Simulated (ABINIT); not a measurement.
# ZrC (Fm-3m) in ABINIT: notebook

One crystal, ZrC, is run at these levels: LDA, PW91, AM05, PBE; tasks: band structure, equation of state.

Everything below comes from runs of ABINIT 10.8.3 (patched build). Logs are shortened: lines on timing, memory, paths and dates and some standing lists are left out, and cuts for length are marked. The log counts tension as positive stress, the text compression.

## Step 1: Starting point

It takes space group Fm-3m (No. 225, cubic). Conventional cell: a = 4.730 Å, b = 4.730 Å, c = 4.730 Å, α = 90.00°, β = 90.00°, γ = 90.00°. Around Zr (site symmetry m-3m) lie 6 C at 2.37 Å. Around C (site symmetry m-3m) lie 6 Zr at 2.37 Å.

## Step 2: Band structure, LDA

The input, run.abi:

```
# Datasets: ground state, then fixed potential
ndtset 2

# Pseudopotentials
pp_dirpath "./"
pseudos "Zr.upf, C.upf"

# Structure
acell 3*1.0
rprim
     0.0000000000     4.4692022847     4.4692022847
     4.4692022847     0.0000000000     4.4692022847
     4.4692022847     4.4692022847     0.0000000000
ntypat 2
znucl 40 6
natom 2
typat 1 2
xred
     0.5000000000     0.5000000000     0.5000000000
     0.0000000000     0.0000000000     0.0000000000

# Plane-wave basis
ecut 41.0

# Exchange and correlation
ixc 7

# Bands and occupations
occopt 3
tsmear 0.00183747

# SCF cycle
nstep 100

# Output
iomode 3
prtwf 0
prteig 0
prtebands 0
enunit 1
prtden1 1
prtvha1 1
prtvclmb1 1
prtpot1 1
prtelf1 1

# Dataset 1
kptopt1 1
ngkpt1 10 10 10
nshiftk1 1
shiftk1 0.0 0.0 0.0
nband1 12
tolvrs1 1.0e-10

# Dataset 2: bands along G-X-W-K-G-L-U-W-L-K
iscf2 -2
getden2 1
nband2 16
nbdbuf2 2
tolwfr2 1.0e-12
kptopt2 -9
ndivsm2 5
prteig2 1
kptbounds2
     0.0000000000     0.0000000000     0.0000000000
     0.5000000000     0.0000000000     0.5000000000
     0.5000000000     0.2500000000     0.7500000000
     0.3750000000     0.3750000000     0.7500000000
     0.0000000000     0.0000000000     0.0000000000
     0.5000000000     0.5000000000     0.5000000000
     0.6250000000     0.2500000000     0.6250000000
     0.5000000000     0.2500000000     0.7500000000
     0.5000000000     0.5000000000     0.5000000000
     0.3750000000     0.3750000000     0.7500000000
```

Potentials or basis: PseudoDojo NC SR LDA v0.4 stringent.

Launch:

```bash
abinit run.abi > log 2>&1
```

run.abo:

```text
.Version 10.8.3 of ABINIT
 DATASET    1 : space group Fm -3 m (#225); Bravais cF (face-center cubic)
================================================================================
 Values of the parameters that define the memory need for DATASET  1.
     intxc =       0    ionmov =       0      iscf =       7    lmnmax =       6
     lnmax =       6     mgfft =      40  mpssoang =       3    mqgrid =    3001
     natom =       2  nloc_mem =       1    nspden =       1   nspinor =       1
    nsppol =       1      nsym =      48    n1xccc =    2501    ntypat =       2
    occopt =       3   xclevel =       1
       mpw =        2251          nfft =       64000          nkpt =          47
================================================================================
================================================================================

 DATASET    2 : space group Fm -3 m (#225); Bravais cF (face-center cubic)
================================================================================
 Values of the parameters that define the memory need for DATASET  2.
     intxc =       0    ionmov =       0      iscf =      -2    lmnmax =       6
     lnmax =       6     mgfft =      40  mpssoang =       3    mqgrid =    3001
     natom =       2  nloc_mem =       1    nspden =       1   nspinor =       1
    nsppol =       1      nsym =      48    n1xccc =    2501    ntypat =       2
    occopt =       3   xclevel =       1
       mpw =        2253          nfft =       64000          nkpt =          87
================================================================================
================================================================================

--------------------------------------------------------------------------------
------------- Echo of variables that govern the present computation ------------
--------------------------------------------------------------------------------
 -outvars: echo values of preprocessed input variables --------
            acell      1.0000000000E+00  1.0000000000E+00  1.0000000000E+00 Bohr
              amu      9.12240000E+01  1.20110000E+01
             ecut      4.10000000E+01 Hartree
           enunit           1
           getden1          0
           getden2          1
             iscf1          7
             iscf2         -2
                       outvar_i_n : Printing only first  50 k-points.
              ixc           7
           jdtset        1    2
                       outvar_i_n : Printing only first  50 k-points.
           kptopt1          1
           kptopt2         -9
         kptrlatt       10    0    0      0   10    0      0    0   10
          kptrlen1     6.32040648E+01
          kptrlen2     3.00000000E+01
            natom           2
            nband1         12
            nband2         16
           nbdbuf1          0
           nbdbuf2          2
           ndtset           2
           ndivsm1          0
           ndivsm2          5
            ngfft          40      40      40
             nkpt1         47
             nkpt2         87
            nstep         100
             nsym          48
           ntypat           2
           occopt           3
        prtebands           0
           prteig1          0
           prteig2          1
           prtelf1          1
           prtelf2          0
           prtpot1          1
           prtpot2          0
         prtvclmb1          1
         prtvclmb2          0
           prtvha1          1
           prtvha2          0
            prtwf           0
            rprim      0.0000000000E+00  4.4692022847E+00  4.4692022847E+00
                       4.4692022847E+00  0.0000000000E+00  4.4692022847E+00
                       4.4692022847E+00  4.4692022847E+00  0.0000000000E+00
           shiftk1     0.00000000E+00  0.00000000E+00  0.00000000E+00
           shiftk2     5.00000000E-01  5.00000000E-01  5.00000000E-01
          spgroup         225
           tolvrs1     1.00000000E-10
           tolvrs2     0.00000000E+00
           tolwfr1     0.00000000E+00
           tolwfr2     1.00000000E-12
           tsmear      1.83747000E-03 Hartree
[... 223 lines left out ...]
  4.3314E-01  4.3314E-01  4.3627E-01  4.3627E-01  4.3627E-01  4.9940E-01
  4.9940E-01  6.6112E-01  7.8456E-01  1.2157E+00
 Non-SCF case, kpt    2 (  0.03571  0.00000  0.03571), residuals and eigenvalues=
  7.81E-13  2.59E-13  1.88E-13  3.82E-13  1.46E-13  3.96E-13  1.53E-13  3.15E-13
  2.47E-13  7.94E-13  4.13E-13  3.00E-13  1.93E-13  4.57E-13  1.79E-13  5.83E-05
 -1.3669E+00 -5.5046E-01 -5.5021E-01 -5.5021E-01 -8.6024E-03  4.1759E-01
  4.2083E-01  4.2083E-01  4.3429E-01  4.5061E-01  4.5061E-01  5.0002E-01
  5.1465E-01  6.6430E-01  7.8842E-01  1.2005E+00
 Non-SCF case, kpt    3 (  0.07143  0.00000  0.07143), residuals and eigenvalues=
  7.86E-13  4.36E-13  4.94E-13  4.34E-13  2.28E-13  3.30E-13  6.64E-13  4.02E-13
[... 494 lines left out ...]
  3.1142E-01  3.2636E-01  4.7807E-01  5.6252E-01  5.8288E-01  6.7111E-01
  6.9485E-01  8.0975E-01  8.6389E-01  9.0203E-01
 Non-SCF case, kpt   86 (  0.38889  0.38889  0.72222), residuals and eigenvalues=
  1.25E-13  2.39E-13  1.86E-13  3.67E-13  6.81E-13  2.71E-13  1.19E-13  8.76E-13
  6.26E-13  6.25E-13  5.83E-13  6.35E-13  2.56E-13  6.96E-13  8.50E-13  2.71E-09
 -1.3625E+00 -5.7109E-01 -5.6690E-01 -5.5697E-01  6.1418E-02  2.7790E-01
  3.1330E-01  3.3407E-01  4.6444E-01  5.6684E-01  5.8758E-01  6.6667E-01
  6.7930E-01  8.2768E-01  8.5163E-01  9.0431E-01
 Non-SCF case, kpt   87 (  0.37500  0.37500  0.75000), residuals and eigenvalues=
  1.61E-13  3.10E-13  2.30E-13  1.47E-13  2.12E-13  1.06E-13  1.38E-13  1.75E-13
  2.52E-13  1.61E-13  2.57E-13  2.43E-13  5.97E-13  4.91E-13  5.79E-12  2.46E-09
 -1.3624E+00 -5.7131E-01 -5.6671E-01 -5.5752E-01  5.6818E-02  2.8751E-01
  3.1469E-01  3.4165E-01  4.5194E-01  5.7223E-01  5.9094E-01  6.6289E-01
  6.6827E-01  8.3034E-01  8.4223E-01  9.1642E-01

--- !ResultsGS
iteration_state: {dtset: 2, }
comment   : Summary of ground state results
lattice_vectors:
- [  0.0000000,   4.4692023,   4.4692023, ]
- [  4.4692023,   0.0000000,   4.4692023, ]
- [  4.4692023,   4.4692023,   0.0000000, ]
lattice_lengths: [   6.32041,    6.32041,    6.32041, ]
lattice_angles: [ 60.000,  60.000,  60.000, ] # degrees, (23, 13, 12)
lattice_volume:   1.7853363E+02
convergence: {deltae:  0.000E+00, res2:  0.000E+00, residm:  9.976E-13, diffor:  0.000E+00, }
etotal    :  -5.67835312E+01
entropy   :   0.00000000E+00
fermie    :   3.98705272E-01
cartesian_stress_tensor: null
pressure_GPa: null
xred      :
- [  5.0000E-01,   5.0000E-01,   5.0000E-01, Zr]
- [  0.0000E+00,   0.0000E+00,   0.0000E+00,  C]
cartesian_forces: null
force_length_stats: {min: null, max: null, mean: null, }
...

 Integrated electronic density in atomic spheres:
 ------------------------------------------------
 Atom  Sphere_radius  Integrated_density
    1        2.00000          8.36942392
    2        2.00000          3.77561896
================================================================================

 ----iterations are completed or convergence reached----

 Mean square residual over all n,k,spin=   43.701E-14; max=  99.759E-14
 reduced coordinates (array xred) for    2 atoms
       0.500000000000      0.500000000000      0.500000000000
       0.000000000000      0.000000000000      0.000000000000

 cartesian coordinates (angstrom) at end:
    1      2.36499999837442     2.36499999837442     2.36499999837442
    2      0.00000000000000     0.00000000000000     0.00000000000000
 length scales=  1.000000000000  1.000000000000  1.000000000000 bohr
              =  0.529177210544  0.529177210544  0.529177210544 angstroms
 Eigenvalues (   eV  ) for nkpt=  87  k points:
 kpt#   1, nband= 16, wtk=  1.00000, kpt=  0.0000  0.0000  0.0000 (reduced coord)
 -37.19566  -14.96855  -14.96855  -14.96855   -0.27236   11.78623   11.78623   11.78623
  11.87151   11.87151   11.87151   13.58936   13.58936   17.98988   21.34891   33.08213
 kpt#   2, nband= 16, wtk=  1.00000, kpt=  0.0357  0.0000  0.0357 (reduced coord)
 -37.19409  -14.97883  -14.97198  -14.97198   -0.23408   11.36318   11.45130   11.45130
  11.81775   12.26171   12.26171   13.60618   14.00446   18.07643   21.45404   32.66654
 kpt#   3, nband= 16, wtk=  1.00000, kpt=  0.0714  0.0000  0.0714 (reduced coord)
 -37.18947  -15.00887  -14.98209  -14.98209   -0.12243   10.57986   11.13673   11.13673
  11.66469   12.73958   12.73958   13.65615   14.75018   18.34756   21.76025   31.77086
 kpt#   4, nband= 16, wtk=  1.00000, kpt=  0.1071  0.0000  0.1071 (reduced coord)
 -37.18203  -15.05642  -14.99835  -14.99835    0.05294    9.77224   10.88332   10.88332
  11.43341   13.25654   13.25654   13.73785   15.46326   18.82324   22.24348   30.79304
 kpt#   5, nband= 16, wtk=  1.00000, kpt=  0.1429  0.0000  0.1429 (reduced coord)
 -37.17212  -15.11807  -15.01993  -15.01993    0.27542    9.03162   10.69203   10.69203
  11.15035   13.79808   13.79808   13.84884   16.05312   19.48958   22.87191   29.84149
 kpt#   6, nband= 16, wtk=  1.00000, kpt=  0.1786  0.0000  0.1786 (reduced coord)
 -37.16024  -15.18967  -15.04570  -15.04570    0.52099    8.40331   10.56158   10.56158
[... 230 lines left out ...]
 -37.08630  -15.66097  -15.25004  -15.10007    2.17381    6.55416    8.33095    8.47990
  13.77772   15.17892   15.67679   18.71009   19.66531   20.75089   23.93235   24.80840
 kpt#  84, nband= 16, wtk=  1.00000, kpt=  0.4167  0.4167  0.6667 (reduced coord)
 -37.08170  -15.61748  -15.31825  -15.11924    1.99156    6.89896    8.41004    8.67449
  13.39469   15.22522   15.74122   18.48847   19.30233   21.38363   23.76316   24.65016
 kpt#  85, nband= 16, wtk=  1.00000, kpt=  0.4028  0.4028  0.6944 (reduced coord)
 -37.07753  -15.57326  -15.38192  -15.13829    1.82139    7.24471    8.47414    8.88078
  13.00907   15.30682   15.86108   18.26187   18.90783   22.03437   23.50768   24.54549
 kpt#  86, nband= 16, wtk=  1.00000, kpt=  0.3889  0.3889  0.7222 (reduced coord)
 -37.07427  -15.54018  -15.42621  -15.15591    1.67127    7.56194    8.52529    9.09045
  12.63800   15.42445   15.98892   18.14091   18.48475   22.52245   23.17401   24.60759
 kpt#  87, nband= 16, wtk=  1.00000, kpt=  0.3750  0.3750  0.7500 (reduced coord)
 -37.07236  -15.54603  -15.42090  -15.17089    1.54611    7.82364    8.56321    9.29671
  12.29786   15.57123   16.08025   18.03806   18.18446   22.59480   22.91824   24.93719

== END DATASET(S) ==============================================================
================================================================================

 -outvars: echo values of variables after computation  --------
            acell      1.0000000000E+00  1.0000000000E+00  1.0000000000E+00 Bohr
           etotal1    -5.6783531184E+01
            fcart1    -0.0000000000E+00 -0.0000000000E+00 -0.0000000000E+00
                      -0.0000000000E+00 -0.0000000000E+00 -0.0000000000E+00
            rprim      0.0000000000E+00  4.4692022847E+00  4.4692022847E+00
                       4.4692022847E+00  0.0000000000E+00  4.4692022847E+00
                       4.4692022847E+00  4.4692022847E+00  0.0000000000E+00
           strten1     4.1675737564E-04  4.1675737564E-04  4.1675737564E-04
                       0.0000000000E+00  0.0000000000E+00  0.0000000000E+00
           xangst      2.3649999984E+00  2.3649999984E+00  2.3649999984E+00
                       0.0000000000E+00  0.0000000000E+00  0.0000000000E+00
             xred      5.0000000000E-01  5.0000000000E-01  5.0000000000E-01
                       0.0000000000E+00  0.0000000000E+00  0.0000000000E+00
 Calculation completed.
```

Wall time 98 s (1 thread of Arm Neoverse V1, shared host); peak memory 0.11 GiB.

Results:

```
Free energy                                           : -1545.1586 eV
Pressure                                              : -12.3 GPa
Band gap on the k mesh                                : none (metal or under the smearing width)
Valence electrons inside the program's atomic spheres : Zr 8.37; C 3.78
```

Levels at the corners of the path, in eV from the Fermi level:
```tsv
point	band 5	band 6	band 7	band 8	band 9	band 10	band 11	band 12
Γ	-11.12	0.94	0.94	0.94	1.02	1.02	1.02	2.74
X	-9.91	-2.07	-1.76	0.05	0.05	4.35	5.48	5.48
W	-9.24	-2.61	-2.34	-2.34	3.19	3.19	5.49	6.85
K	-9.30	-3.03	-2.29	-1.55	1.45	4.72	5.23	7.19
Γ	-11.12	0.94	0.94	0.94	1.02	1.02	1.02	2.74
L	-8.06	-5.26	-2.89	-2.89	4.34	4.34	5.15	6.50
U	-9.30	-3.03	-2.29	-1.55	1.45	4.72	5.23	7.19
W	-9.24	-2.61	-2.34	-2.34	3.19	3.19	5.49	6.85
L	-8.06	-5.26	-2.89	-2.89	4.34	4.34	5.15	6.50
K	-9.30	-3.03	-2.29	-1.55	1.45	4.72	5.23	7.19
```

## Step 3: Band structure, PW91

run.abi, as its differences from that of step 2:

```diff
@@ -5,3 +5,3 @@
 pp_dirpath "./"
-pseudos "Zr.upf, C.upf"
+pseudos "Zr.GGA_PBE-JTH.xml, C.GGA_PBE-JTH.xml"
 
@@ -22,6 +22,7 @@
 # Plane-wave basis
-ecut 41.0
+ecut 20.0
+pawecutdg 40.0
 
 # Exchange and correlation
-ixc 7
+ixc -109134
 
@@ -29,3 +30,3 @@
 occopt 3
-tsmear 0.00183747
+tsmear 0.05 eV
 
@@ -41,6 +42,2 @@
 prtden1 1
-prtvha1 1
-prtvclmb1 1
-prtpot1 1
-prtelf1 1
 
@@ -52,3 +49,3 @@
 nband1 12
-tolvrs1 1.0e-10
+tolvrs1 1.0e-9
```

Potentials or basis: JTH PAW PBE v2.0.

Launch:

```bash
abinit run.abi > log 2>&1
```

Run time: 35 s. Hardware: 1 thread of Arm Neoverse V1, shared host; peak memory 0.11 GiB.

It converged, with:

```
Free energy                                           : -1452.8040 eV
Pressure                                              : -3.2 GPa
Band gap on the k mesh                                : none (metal or under the smearing width)
Valence electrons inside the program's atomic spheres : Zr 9.03; C 2.39
```

Levels at the corners of the path, in eV from the Fermi level:
| point | band 6 | band 7 | band 8 | band 9 | band 10 | band 11 |
| --- | --- | --- | --- | --- | --- | --- |
| Γ | 0.92 | 0.92 | 0.92 | 1.07 | 1.07 | 1.07 |
| X | -2.08 | -1.69 | 0.03 | 0.03 | 4.32 | 5.49 |
| W | -2.60 | -2.32 | -2.32 | 3.21 | 3.21 | 5.50 |
| K | -3.00 | -2.28 | -1.56 | 1.48 | 4.74 | 5.25 |
| Γ | 0.92 | 0.92 | 0.92 | 1.07 | 1.07 | 1.07 |
| L | -5.21 | -2.88 | -2.88 | 4.37 | 4.37 | 5.18 |
| U | -3.00 | -2.28 | -1.56 | 1.48 | 4.74 | 5.25 |
| W | -2.60 | -2.32 | -2.32 | 3.21 | 3.21 | 5.50 |
| L | -5.21 | -2.88 | -2.88 | 4.37 | 4.37 | 5.18 |
| K | -3.00 | -2.28 | -1.56 | 1.48 | 4.74 | 5.25 |

Caveat: the PAW data sets were made with another functional, which shifts forces and pressure a little.

## Step 4: Equation of state, AM05

The input, run.abi:

```
# Datasets: one volume each
ndtset 7
getwfk -1
scalecart1 3*0.9795861087
scalecart2 3*0.9864848297
scalecart3 3*0.9932883884
scalecart4 3*1.0000000000
scalecart5 3*1.0066227096
scalecart6 3*1.0131594038
scalecart7 3*1.0196128224

# Pseudopotentials
pp_dirpath "./"
pseudos "Zr.GGA_PBE-JTH.xml, C.GGA_PBE-JTH.xml"

# Structure
acell 3*1.0 Angstrom
rprim
     0.0000000000     2.3650000000     2.3650000000
     2.3650000000     0.0000000000     2.3650000000
     2.3650000000     2.3650000000     0.0000000000
ntypat 2
znucl 40 6
natom 2
typat 1 2
xred
     0.5000000000     0.5000000000     0.5000000000
     0.0000000000     0.0000000000     0.0000000000

# Plane-wave basis
ecut 20.0
pawecutdg 40.0

# k points
kptopt 1
ngkpt 10 10 10
nshiftk 1
shiftk 0.0 0.0 0.0

# Exchange and correlation
ixc -120135

# Bands and occupations
nband 12
occopt 3
tsmear 0.05 eV

# SCF cycle
nstep 100
tolvrs 1.0e-9

# Output
iomode 3
prtwf 1
prtden 0
prteig 0
prtebands 0
```

Potentials or basis: JTH PAW PBE v2.0.

Launch:

```bash
abinit run.abi > log 2>&1
```

run.abo:

```text
.Version 10.8.3 of ABINIT
 DATASET    1 : space group Fm -3 m (#225); Bravais cF (face-center cubic)
================================================================================
 Values of the parameters that define the memory need for DATASET  1.
     intxc =       0    ionmov =       0      iscf =      17    lmnmax =      18
     lnmax =       6     mgfft =      27  mpssoang =       3    mqgrid =    3001
     natom =       2  nloc_mem =       2    nspden =       1   nspinor =       1
    nsppol =       1      nsym =      48    n1xccc =       1    ntypat =       2
    occopt =       3   xclevel =       2
       mpw =         728          nfft =       19683          nkpt =          47
 PAW method is used; the additional fine FFT grid is defined by:
   mgfftf=        36    nfftf =     46656
================================================================================
================================================================================
[... 71 lines left out ...]
 DATASET    7 : space group Fm -3 m (#225); Bravais cF (face-center cubic)
[... 1421 lines left out ...]
                      -0.0000000000E+00 -0.0000000000E+00 -0.0000000000E+00
            fcart5    -0.0000000000E+00 -0.0000000000E+00 -0.0000000000E+00
                      -0.0000000000E+00 -0.0000000000E+00 -0.0000000000E+00
[... 38 lines left out ...]
                       0.0000000000E+00  0.0000000000E+00  0.0000000000E+00
           xangst1     2.3167211471E+00  2.3167211471E+00  2.3167211471E+00
                       0.0000000000E+00  0.0000000000E+00  0.0000000000E+00
           xangst2     2.3330366222E+00  2.3330366222E+00  2.3330366222E+00
                       0.0000000000E+00  0.0000000000E+00  0.0000000000E+00
           xangst3     2.3491270386E+00  2.3491270386E+00  2.3491270386E+00
                       0.0000000000E+00  0.0000000000E+00  0.0000000000E+00
           xangst4     2.3650000000E+00  2.3650000000E+00  2.3650000000E+00
                       0.0000000000E+00  0.0000000000E+00  0.0000000000E+00
           xangst5     2.3806627082E+00  2.3806627082E+00  2.3806627082E+00
                       0.0000000000E+00  0.0000000000E+00  0.0000000000E+00
           xangst6     2.3961219900E+00  2.3961219900E+00  2.3961219900E+00
                       0.0000000000E+00  0.0000000000E+00  0.0000000000E+00
           xangst7     2.4113843250E+00  2.4113843250E+00  2.4113843250E+00
                       0.0000000000E+00  0.0000000000E+00  0.0000000000E+00
             xred      5.0000000000E-01  5.0000000000E-01  5.0000000000E-01
                       0.0000000000E+00  0.0000000000E+00  0.0000000000E+00
 Calculation completed.
```

Run time: 1.8 min. Hardware: 1 thread of Arm Neoverse V1, shared host; peak memory 0.15 GiB.

What came out:

```
Equilibrium volume                      : 12.69 Å³/atom
Bulk modulus                            : 237 GPa
Pressure derivative of the bulk modulus : 4.2
```

Energy against volume, from the lowest point:
| volume (Å³/atom) | energy (meV/atom) |
| --- | --- |
| 12.434 | 3.75 |
| 12.699 | 0.00 |
| 12.963 | 4.33 |
| 13.228 | 15.87 |
| 13.493 | 34.19 |
| 13.757 | 58.10 |
| 14.022 | 87.48 |

Caveat: pressures at fixed basis lie under the slope of the energies; the PAW data sets were made with another functional, which shifts forces and pressure a little.

(Part 1 of 2 ends here.)
